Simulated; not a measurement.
Computed with an electronic-structure code, DFT PBE, scalar-relativistic, plane waves, PAW. Settings: cutoff 420 eV, Γ-centred meshes no coarser than 0.19 Å⁻¹ for metals and 0.3 Å⁻¹ for insulators (2π included), Gaussian smearing.

All energies are static (0 K, no zero-point motion). Only the structures computed here compete, so a lower one can exist. For metals, differences of a few meV/atom aren't resolved. No run is spin-polarised.

(1) Which of these relaxed structures of NbPd2 is the lowest in energy?
A.

```
Nb Pd
1.0
    -1.42534    1.97494    4.23385
     1.42534   -1.97494    4.23385
     1.42534    1.97494   -4.23385
Nb Pd
1 2
Direct
  0.00000 0.00000 0.00000
  0.66591 0.66591 0.00000
  0.33409 0.33409 0.00000
```

B.

```
Nb Pd
1.0
     0.00000    3.06090    3.06090
     3.06090    0.00000    3.06090
     3.06090    3.06090    0.00000
Nb Pd
1 2
Direct
  0.00000 0.00000 0.00000
  0.25000 0.25000 0.25000
  0.75000 0.75000 0.75000
```

Results:

(1) A. The Immm (No. 71) one; the other lies 607 meV/atom higher.

Timing: 5 of the runs behind this (PBE cell relaxation) took 4.3 s to 7.8 min of wall time each (median 15 s), on 1 to 4 threads of Arm Neoverse V2 or Intel Xeon Platinum 8488C (Sapphire Rapids), where recorded. Some hosts were shared, and the program was a development build.
